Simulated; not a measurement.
# CuPd (Skaergaardite): the effect of dispersion

The system is CuPd (Skaergaardite).

```
CELL_PARAMETERS angstrom
2.98800 0.00000 0.00000
0.00000 2.98800 0.00000
0.00000 0.00000 2.98800
ATOMIC_POSITIONS crystal
Pd 0.50000 0.50000 0.50000
Cu 0.00000 0.00000 0.00000
```

Alike in all runs:

| Item | Value |
| --- | --- |
| Program | unnamed code |
| Task | relaxation of cell and atoms |
| Functional | PBE |
| Potentials or basis | built-in PAW |
| Cutoff | 420 eV (not typed: the program's choice for these potentials) |
| k mesh | 9 × 9 × 9 |
| Occupations | fermi-dirac, width 0.05 eV |
| Spin | no spin polarisation |

Each run relaxes the cell or the atoms first.

Problem. One run gave: relaxed volume 13.08 Å³/atom; relaxed volume 13.08 Å³/atom. Which dispersion did it use?
A. D4
B. D3(BJ)
C. D3(BJ)-ATM
D. none

Solution. B.

```tsv
dispersion	relaxed volume (Å³/atom)	relaxed volume (Å³/atom)
none	13.70	13.70
D3(BJ)	13.08	13.08
D3(BJ)-ATM	13.24	13.24
D4	13.24	13.24
```

Caveats: the plane-wave basis is chosen anew once the cell has moved, so the energies of steps on either side of that aren't comparable; pairwise dispersion overbinds metals, which lowers pressure and volume (some runs).

Run times: 4 timed runs behind this (inputs of 2 atoms) needed 3 to 4.2 s of wall time each, on 2 threads of Intel Xeon Platinum 8375C (Ice Lake). For example: PBE+D4 cell relaxation, 3.2 s; PBE cell relaxation, 3.6 s; PBE+D3(BJ) cell relaxation, 4.2 s. The times give a sense of scale, and aren't a controlled comparison. The hosts were shared, so the times are rough. The program was a development build.
